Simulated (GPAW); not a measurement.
Write an ASE script for GPAW 26.7.0 that does the following.

- Task: equation of state
- Functional: r2SCAN
- Potentials or basis: GPAW PAW data sets (gpaw-data 1.2.1)
- Cutoff: 800 eV
- Basis: pw
- k mesh: 7 × 7 × 7
- Occupations: fermi-dirac, width 0.05 eV
- Spin: no spin polarisation
- Maxiter: 150
- Eos scales: [0.94, 0.96, 0.98, 1.0, 1.02, 1.04, 1.06]

The system is Li3Sb.

```
Sb Li
1.0
     0.00000    3.27246    3.27246
     3.27246    0.00000    3.27246
     3.27246    3.27246    0.00000
Sb Li
1 3
Direct
  0.00000 0.00000 0.00000
  0.25000 0.25000 0.25000
  0.75000 0.75000 0.75000
  0.50000 0.50000 0.50000
```

The cell comes from a database or a generator and needn't be the stable form of this composition.

One way to write it, as run:

run.py

```python
from ase import Atoms
from ase.eos import EquationOfState
from ase.io import Trajectory
from ase.units import GPa
from gpaw import GPAW, PW

atoms = Atoms(['Sb', 'Li', 'Li', 'Li'],
              cell=[[0.0, 3.2724613356, 3.2724613356],
                    [3.2724613356, 0.0, 3.2724613356],
                    [3.2724613356, 3.2724613356, 0.0]],
              scaled_positions=[[0.0, 0.0, 0.0],
                                [0.25, 0.25, 0.25],
                                [0.75, 0.75, 0.75],
                                [0.5, 0.5, 0.5]],
              pbc=True)

traj = Trajectory('eos.traj', 'w')
volumes, energies = [], []
for x in [0.94, 0.96, 0.98, 1.0, 1.02, 1.04, 1.06]:
    a = atoms.copy()
    a.set_cell(atoms.cell * x**(1 / 3), scale_atoms=True)
    calc = GPAW(mode=PW(800),
                xc='MGGA_X_R2SCAN+MGGA_C_R2SCAN',
                kpts={'size': (7, 7, 7), 'gamma': True},
                occupations={'name': 'fermi-dirac', 'width': 0.05},
                nbands=20,
                convergence={'density': 1e-05, 'energy': 1e-05},
                maxiter=150,
                txt=f'eos-{x:.2f}.txt')
    a.calc = calc
    energies.append(a.get_potential_energy(force_consistent=True))
    volumes.append(a.get_volume())
    p = -a.get_stress()[:3].mean() / GPa
    calc.write(f'eos-{x:.2f}.gpw')
    traj.write(a)
    print(f'{x:.2f} {volumes[-1]:10.4f} A^3 {energies[-1]:14.6f} eV {p:9.3f} GPa', flush=True)

v0, e0, B = EquationOfState(volumes, energies, eos='birchmurnaghan').fit()
print(f'V0 = {v0:.4f} A^3, E0 = {e0:.6f} eV, B0 = {B / GPa:.2f} GPa')
```

Potentials or basis: GPAW PAW data sets (gpaw-data 1.2.1), pw.

Command:

```sh
$ OMP_NUM_THREADS=1 python run.py
```

It gave:

```
Equilibrium volume : 17.71 Å³/atom (rough: see the caveat)
Bulk modulus       : 33 GPa (rough)
```

Caveat: the PAW data sets were made with another functional, which shifts forces and pressure a little.

It took 8.6 min on 1 thread of Arm Neoverse V2 (shared host), peak memory 0.91 GiB.
